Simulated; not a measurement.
All numbers below come from DFT PBE, scalar-relativistic, plane waves, PAW. All cells share a 420 eV cutoff and Γ-centred k meshes spaced at most about 0.3 Å⁻¹ (about 0.25 or finer for metals, 2π included). Spin is collinear in cells that carry moments; the others ran without spin or lost their moments.

Each guess is relaxed in cell and atoms at zero pressure, on a coarse mesh first where it starts far from rest and then on a converged one. The steps can't lower the symmetry of the start, but it can rise. Energies are static (0 K, no zero-point motion).

Two unrelaxed guesses for TiAl2:

A.

```xyz
3
Lattice="3.7300 0.0000 0.0000 -1.8650 3.2303 0.0000 0.0000 0.0000 4.4215" Properties=species:S:1:pos:R:3 pbc="T T T"
Ti    0.0000    2.1536    2.2107
Al    1.8650    1.0768    2.2107
Al    0.0000    0.0000    0.0000
```

B.

```xyz
3
Lattice="3.0814 0.0000 0.0000 0.0000 3.4496 0.0000 0.0000 0.0000 5.2381" Properties=species:S:1:pos:R:3 pbc="T T T"
Ti    0.0000    1.7248    2.6191
Al    0.0000    0.0000    3.6679
Al    0.0000    0.0000    1.5702
```

Task: Do they relax into the same structure? If not, which is lower?

Result: No. A ends lower, by 199 meV/atom. A: P-6m2 at 17.8 Å³/atom → P-6m2 at 16.8 Å³/atom; B: Pmmm at 18.6 Å³/atom → Pmmm at 18.6 Å³/atom. Counting all near atoms (those within 1.25 times the shortest distance at each site; a slash parts the counts of unlike sites), the end of A has Ti 11, Al 11/14 and the end of B has Ti 8, Al 7. End of A. Conventional cell: a = 4.543 Å, c = 2.824 Å. Around Al on its first site lie 3 Ti at 2.62 Å and 8 Al at 2.82–2.98 Å; Al on its second site is surrounded by 8 Al at 2.82–2.98 Å and 6 Ti at 2.98 Å; Ti has 3 Al at 2.62 Å, 2 Ti at 2.82 Å and 6 Al at 2.98 Å. End of B. Conventional cell: a = 2.722 Å, b = 2.804 Å, c = 7.322 Å. Ti is surrounded by 4 Ti at 2.72–2.80 Å and 4 Al at 2.74 Å; around Al lie 5 Al at 2.62–2.80 Å and 2 Ti at 2.74 Å.

Ends held by symmetry can be saddle points. Neither end is the lowest form computed: that has Ti and Al ordered on fcc sites, space group I4_1/amd (No. 141), is reached from a Materials Project cell and lies 0.47 eV/atom below the better end. Even the lowest of the cells shown lies +0.04 eV/atom against the elements. Another magnetic order may lie lower. Some structure types and database cells were kept out of the candidates from the start, so a known form may be missing.
